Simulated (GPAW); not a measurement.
# LiF (Griceite) (Fm-3m) in GPAW: further runs

One crystal, LiF (Griceite), is run at these levels: LDA, PBEsol, r2SCAN, TB-mBJ; tasks: equation of state, single point.

All numbers are computed with GPAW 26.7.0; they aren't measurements. Logs are shortened: lines on timing, memory, paths and dates and some standing lists are left out, and cuts for length are marked. The log counts tension as positive stress, the text compression.

## (1) Starting point

It takes space group Fm-3m (No. 225, cubic). The conventional cell has a = 4.028 Å, b = 4.028 Å, c = 4.028 Å, α = 90.00°, β = 90.00°, γ = 90.00°. F (site symmetry m-3m) is surrounded by 6 Li at 2.01 Å. Around Li (site symmetry m-3m) lie 6 F at 2.01 Å.

## (2) Equation of state, LDA

Contents of run.py:

```python
from ase import Atoms
from ase.eos import EquationOfState
from ase.io import Trajectory
from ase.units import GPa
from gpaw import GPAW, PW

atoms = Atoms(['F', 'Li'],
              cell=[[0.0, 2.014, 2.014],
                    [2.014, 0.0, 2.014],
                    [2.014, 2.014, 0.0]],
              scaled_positions=[[0.5, 0.5, 0.5],
                                [0.0, 0.0, 0.0]],
              pbc=True)

traj = Trajectory('eos.traj', 'w')
volumes, energies = [], []
for x in [0.94, 0.96, 0.98, 1.0, 1.02, 1.04, 1.06]:
    a = atoms.copy()
    a.set_cell(atoms.cell * x**(1 / 3), scale_atoms=True)
    calc = GPAW(mode=PW(800),
                xc='LDA',
                kpts={'size': (11, 11, 11), 'gamma': True},
                occupations={'name': 'fermi-dirac', 'width': 0.05},
                nbands=11,
                convergence={'density': 1e-05, 'energy': 1e-05},
                maxiter=150,
                txt=f'eos-{x:.2f}.txt')
    a.calc = calc
    energies.append(a.get_potential_energy(force_consistent=True))
    volumes.append(a.get_volume())
    p = -a.get_stress()[:3].mean() / GPa
    calc.write(f'eos-{x:.2f}.gpw')
    traj.write(a)
    print(f'{x:.2f} {volumes[-1]:10.4f} A^3 {energies[-1]:14.6f} eV {p:9.3f} GPa', flush=True)

v0, e0, B = EquationOfState(volumes, energies, eos='birchmurnaghan').fit()
print(f'V0 = {v0:.4f} A^3, E0 = {e0:.6f} eV, B0 = {B / GPa:.2f} GPa')
```

Potentials or basis: the program's PAW data sets (release 1.2.1) made for this functional, pw.

Run with:

```console
> OMP_NUM_THREADS=1 python run.py
```

Log:

```text
__  _  _
 | _ |_)|_||  |
 |__||  | ||/\| - 26.7.0

Input parameters:
  mode=PW(ecut=800.0),
  convergence={'density': 1e-05, 'energy': 1e-05},
  kpts=MonkhorstPack(size=(11, 11, 11), gamma=True),
  maxiter=150,
  nbands=11,
  occupations=Occupations(name='fermi-dirac', width=0.05),
  xc=XC(name='LDA')

Diagonalizing LCAO Hamiltonian
Converting LCAO to pw mode

              F

       Li

Atoms  # Å, Bohr magnetons
|   | symbol |        x |        y |        z |    initial magnetic moments |
|---|--------|----------|----------|----------|-----------------------------|
| 0 |      F | 1.972886 | 1.972886 | 1.972886 | ( 0.0000,  0.0000,  0.0000) |
| 1 |     Li | 0.000000 | 0.000000 | 0.000000 | ( 0.0000,  0.0000,  0.0000) |

Unit cell  # Å
| periodic |        x |        y |        z |  lengths |    angles |
|----------|----------|----------|----------|----------|-----------|
|      yes | 0.000000 | 1.972886 | 1.972886 | 2.790083 | 60.000000 |
|      yes | 1.972886 | 0.000000 | 1.972886 | 2.790083 | 60.000000 |
|      yes | 1.972886 | 1.972886 | 0.000000 | 2.790083 | 60.000000 |

Number of symmetries: 48
Symmetry operations  # r_c * U_cc + t_c -> r_c
|    | kind |            matrix            |
|----|------|------------------------------|
|  0 |  σ   |  1, 0, 0,  1, 0,-1,  1,-1, 0 |
|  1 |  C2  |  1, 0, 0,  1,-1, 0,  1, 0,-1 |
|  2 |  E   |  1, 0, 0,  0, 1, 0,  0, 0, 1 |
|  3 |  σ   |  1, 0, 0,  0, 0, 1,  0, 1, 0 |
|  4 |  C4  |  1, 0,-1,  1, 0, 0,  1,-1, 0 |
|  5 |  S6  |  1, 0,-1,  1,-1, 0,  1, 0, 0 |
|  6 |  σ   |  1, 0,-1,  0, 1,-1,  0, 0,-1 |
|  7 |  C3  |  1, 0,-1,  0, 0,-1,  0, 1,-1 |
|  8 |  S6  |  1,-1, 0,  1, 0, 0,  1, 0,-1 |
|  9 |  C4  |  1,-1, 0,  1, 0,-1,  1, 0, 0 |
| 10 |  C3  |  1,-1, 0,  0,-1, 1,  0,-1, 0 |
| 11 |  σ   |  1,-1, 0,  0,-1, 0,  0,-1, 1 |
| 12 |  σ   |  0, 1, 0,  1, 0, 0,  0, 0, 1 |
| 13 |  C4  |  0, 1, 0,  0, 1,-1, -1, 1, 0 |
| 14 |  C3  |  0, 1, 0,  0, 0, 1,  1, 0, 0 |
| 15 |  S6  |  0, 1, 0, -1, 1, 0,  0, 1,-1 |
| 16 |  C2  |  0, 1,-1,  1, 0,-1,  0, 0,-1 |
| 17 |  σ   |  0, 1,-1,  0, 1, 0, -1, 1, 0 |
| 18 |  S4  |  0, 1,-1,  0, 0,-1,  1, 0,-1 |
| 19 |  C4  |  0, 1,-1, -1, 1, 0,  0, 1, 0 |
| 20 |  C3  |  0, 0, 1,  1, 0, 0,  0, 1, 0 |
| 21 |  σ   |  0, 0, 1,  0, 1, 0,  1, 0, 0 |
| 22 |  S6  |  0, 0, 1,  0,-1, 1, -1, 0, 1 |
| 23 |  C4  |  0, 0, 1, -1, 0, 1,  0,-1, 1 |
| 24 |  S4  |  0, 0,-1,  1, 0,-1,  0, 1,-1 |
| 25 |  C3  |  0, 0,-1,  0, 1,-1,  1, 0,-1 |
| 26 |  C2  |  0, 0,-1,  0,-1, 0, -1, 0, 0 |
| 27 |  S6  |  0, 0,-1, -1, 0, 0,  0,-1, 0 |
| 28 |  S4  |  0,-1, 1,  1,-1, 0,  0,-1, 0 |
| 29 |  C4  |  0,-1, 1,  0, 0, 1, -1, 0, 1 |
| 30 |  C2  |  0,-1, 1,  0,-1, 0,  1,-1, 0 |
| 31 |  σ   |  0,-1, 1, -1, 0, 1,  0, 0, 1 |
| 32 |  C3  |  0,-1, 0,  1,-1, 0,  0,-1, 1 |
| 33 |  S6  |  0,-1, 0,  0, 0,-1, -1, 0, 0 |
| 34 |  S4  |  0,-1, 0,  0,-1, 1,  1,-1, 0 |
| 35 |  C2  |  0,-1, 0, -1, 0, 0,  0, 0,-1 |
| 36 |  C2  | -1, 1, 0,  0, 1, 0,  0, 1,-1 |
| 37 |  S6  | -1, 1, 0,  0, 1,-1,  0, 1, 0 |
| 38 |  S4  | -1, 1, 0, -1, 0, 1, -1, 0, 0 |
| 39 |  C3  | -1, 1, 0, -1, 0, 0, -1, 0, 1 |
| 40 |  S6  | -1, 0, 1,  0, 0, 1,  0,-1, 1 |
| 41 |  C2  | -1, 0, 1,  0,-1, 1,  0, 0, 1 |
| 42 |  C3  | -1, 0, 1, -1, 1, 0, -1, 0, 0 |
| 43 |  S4  | -1, 0, 1, -1, 0, 0, -1, 1, 0 |
| 44 |  C2  | -1, 0, 0,  0, 0,-1,  0,-1, 0 |
| 45 |  i   | -1, 0, 0,  0,-1, 0,  0, 0,-1 |
| 46 |  σ   | -1, 0, 0, -1, 1, 0, -1, 0, 1 |
| 47 |  C2  | -1, 0, 0, -1, 0, 1, -1, 1, 0 |

BZ-sampling:
  Number of BZ points: 1331
  Number of IBZ points: 56

  Monkhorst-Pack size: [11, 11, 11]
  Monkhorst-Pack shift: [0, 0, 0]

K-points  # in reciprocal-cell coordinates
|     |                                coordinates |     weight |
|-----|--------------------------------------------|------------|
|   0 | (  0.00000000,   0.00000000,   0.00000000) | 0.00075131 |
|   1 | (  0.09090909,   0.09090909,   0.00000000) | 0.00450789 |
|   2 | (  0.09090909,   0.09090909,   0.09090909) | 0.00601052 |
|   3 | (  0.18181818,   0.09090909,   0.09090909) | 0.00901578 |
|   4 | (  0.18181818,   0.18181818,   0.00000000) | 0.00450789 |
|   5 | (  0.18181818,   0.18181818,   0.09090909) | 0.01803156 |
|   6 | (  0.18181818,   0.18181818,   0.18181818) | 0.00601052 |
|   7 | (  0.27272727,   0.18181818,   0.09090909) | 0.01803156 |
|   8 | (  0.27272727,   0.18181818,   0.18181818) | 0.01803156 |
|   9 | (  0.27272727,   0.27272727,   0.00000000) | 0.00450789 |
| ... |                                            |            |
|  55 | (  0.45454545,   0.45454545,   0.45454545) | 0.00601052 |

Plane wave coefficients: 806
Cutoff: 800.0 eV

Spin-components: 1 (collinear spins)
Bands:           11
Projectors:      8
Spin-degeneracy: 2
Datatype:        complex128

Parallelization:
  kpt:    1
  domain: 1
  band:   1

Density:
  Valence electrons: 8.0
  Components: 1
  Grid points: [20 20 20]
  Charge: 0.0  # |e|

Potential:
  Grid points: [20 20 20]

species:
  F:
    name:    Fluorine
    Z:       9.0
    valence: 7
    core:    2
    charge:  0.0  # [|e|]
    compensation charges:
      type: gauss
      rc: 0.20  # [Å]
      lmax: 2
    cutoffs:
      filter: 1.14  # [Å]
      core: 0.74  # [Å]
    projectors
    | kind |    occ | energy [eV] | rcut [Å] |
    |------|--------|-------------|----------|
    |   2s |  2.000 |     -29.647 |    0.635 |
    |   2p |  5.000 |     -11.293 |    0.635 |
    |    s |        |      -2.435 |    0.635 |
    |    p |        |      15.918 |    0.635 |
    |    d |        |       0.000 |    0.635 |

    Using partial waves for F as LCAO basis

  Li:
    name:    Lithium
    Z:       3.0
    valence: 1
    core:    2
    charge:  0.0  # [|e|]
    compensation charges:
      type: gauss
      rc: 0.33  # [Å]
      lmax: 2
    cutoffs:
      filter: 1.91  # [Å]
      core: 2.55  # [Å]
    projectors
    | kind |    occ | energy [eV] | rcut [Å] |
    |------|--------|-------------|----------|
    |   2s |  1.000 |      -2.874 |    1.058 |
    |   2p |  0.000 |      -1.126 |    1.058 |
    |    s |        |      24.338 |    1.058 |

    Using partial waves for Li as LCAO basis

Reference energy: -2898.567588  # eV

eigensolver:
  PPCG
  Converge bands: occupied
  niter=2

density mixing:
  MSR1-Mixer
  Pratt-step length: 0.05
  Maximum mixing coefficient: 0.75
  Old densities: 10
  SVD Regularization: 0.005
  Good broyden scale: 1.0
  Trust region scale: 1.0
  Backstep threshold: 4.0
  History deletion threshold: 6.0
  Fourier metric: weight=20.0, sigma=0.015

occupation numbers:
  Fermi-Dirac:
    width: 0.0500  # eV

poisson solver:
  ecut: 6400.0  # eV

xc functional:
  name: None

convergence criteria:
[... 6 lines left out ...]
|iter     | |      energy | eigst |  dens |
|---------|-|-------------|-------|-------|
|iter:   1| |  -10.539201 | -0.40 |       |
|iter:   2| |  -10.494656 | -2.69 | -1.11 |
|iter:   3| |  -10.364836 | -1.30 | -1.15 |
|iter:   4| |  -10.365891 | -4.14 | -1.61 |
|iter:   5| |  -10.366649 | -4.12 | -1.93 |
|iter:   6| |  -10.366653 | -6.33 | -3.11 |
|iter:   7| |  -10.366654c| -6.91 | -3.46 |
|iter:   8| |  -10.366654c| -8.46c| -5.24c|

Converged in 8 steps
Energy contributions relative to reference atoms: (reference = -2898.567588)

Energy contributions:
  Kinetic:          12.362991
  Coulomb:         -11.854881
  Zero:              0.066785
  External:          0.000000
  Xc:              -10.941549
  Entropy:          -0.000000
  Spinorbit:         0.000000
  ----------------------------
  Free energy:     -10.366654
  Extrapolated:    -10.366654

dipole moment: (-2.268153, -2.268153, -2.268153)  # |e|*Ang

Fermi level: 3.405
Eigenvalues  # (at kpt = [0.000, 0.000, 0.000])
| band index |      eig [eV] | occ [0-2] |
|------------|---------------|-----------|
|          0 |       -20.522 |     2.000 |
|          1 |        -0.674 |     2.000 |
|          2 |        -0.674 |     2.000 |
|          3 |        -0.674 |     2.000 |
|          4 |         8.702 |     0.000 |
|          5 |        23.789 |     0.000 |
|          6 |        23.789 |     0.000 |
|          7 |        23.789 |     0.000 |
|          8 |        24.147 |     0.000 |
|          9 |        24.147 |     0.000 |
|         10 |        24.148 |     0.000 |

Gap: 9.374 eV
Transition (v -> c):
  (s=0, k=3, n=3, [0.18, 0.09, 0.09]) -> (s=0, k=0, n=4, [0.00, 0.00, 0.00])
Direct/indirect transitions are different
Direct gap: 9.376 eV
Transition at: (s=0, k=0, n=3, [0.00, 0.00, 0.00])

Stress tensor  # eV/Ang^3
|        x |        y |        z |
|----------|----------|----------|
| 0.006498 | 0.000000 | 0.000000 |
| 0.000000 | 0.006498 | 0.000000 |
| 0.000000 | 0.000000 | 0.006498 |

# Writing to eos-0.94.gpw (mode='')
```

Run time: 50 s. Hardware: 1 thread of Arm Neoverse V2, shared host; peak memory 0.19 GiB.

Results:

* Equilibrium volume: 7.78 Å³/atom (rough: see the caveat)
* Bulk modulus: 86 GPa (rough)

Energy against volume, from the lowest point:
```tsv
volume (Å³/atom)	energy (meV/atom)
7.679	0.19
7.842	0.00
8.006	1.57
8.169	4.72
8.333	9.30
8.496	15.16
8.659	22.19
```

Caveat: the data sets keep Ga 3d, Li 1s and Be 1s frozen, and some such compounds lay over 1.5 % in volume off other programs.

## (3) Equation of state, PBEsol

run.py: that of step 2 with these lines changed.

```diff
@@ -4,3 +4,5 @@
 from ase.units import GPa
-from gpaw import GPAW, PW
+from gpaw import GPAW, PW, setup_paths
+
+setup_paths.insert(0, '.')
 
@@ -20,3 +22,3 @@
     calc = GPAW(mode=PW(800),
-                xc='LDA',
+                xc='PBEsol',
                 kpts={'size': (11, 11, 11), 'gamma': True},
```

Potentials or basis: PAW data sets generated in the run's folder for this functional, pw.

Run with:

```console
> gpaw-setup -f PBEsol F Li
> OMP_NUM_THREADS=1 python run.py
```

Wall time 56 s (1 thread of Arm Neoverse V2, shared host); peak memory 0.2 GiB.

Results (log left out):

```
Equilibrium volume : 8.10 Å³/atom (rough: see the caveat)
Bulk modulus       : 73 GPa (rough)
```

Energy against volume, from the lowest point:
```tsv
volume (Å³/atom)	energy (meV/atom)
7.679	5.39
7.842	1.88
8.006	0.14
8.169	0.00
8.333	1.30
8.496	3.91
8.659	7.70
```

Caveat: the data sets keep Ga 3d, Li 1s and Be 1s frozen, and some such compounds lay over 1.5 % in volume off other programs.

## (4) Equation of state, r2SCAN

run.py: that of step 3 with these lines changed.

```diff
@@ -4,5 +4,3 @@
 from ase.units import GPa
-from gpaw import GPAW, PW, setup_paths
-
-setup_paths.insert(0, '.')
+from gpaw import GPAW, PW
 
@@ -22,3 +20,3 @@
     calc = GPAW(mode=PW(800),
-                xc='PBEsol',
+                xc='MGGA_X_R2SCAN+MGGA_C_R2SCAN',
                 kpts={'size': (11, 11, 11), 'gamma': True},
```

Potentials or basis: GPAW PAW data sets (gpaw-data 1.2.1), pw.

Run with:

```console
> OMP_NUM_THREADS=1 python run.py
```

Wall time 3.4 min (1 thread of Arm Neoverse V2, shared host); peak memory 0.31 GiB.

Results (log left out):

| Item | Value |
| --- | --- |
| Equilibrium volume | 8.21 Å³/atom (rough: see the caveat) |
| Bulk modulus | 76 GPa (rough) |

Energy against volume, from the lowest point:
| volume (Å³/atom) | energy (meV/atom) |
| --- | --- |
| 7.679 | 9.04 |
| 7.842 | 4.19 |
| 8.006 | 1.23 |
| 8.169 | 0.00 |
| 8.333 | 0.36 |
| 8.496 | 2.16 |
| 8.659 | 5.26 |

Caveat: the data sets keep Ga 3d, Li 1s and Be 1s frozen, and some such compounds lay over 1.5 % in volume off other programs; the PAW data sets were made with another functional, which shifts forces and pressure a little.

(Continued in part 2 of 2.)
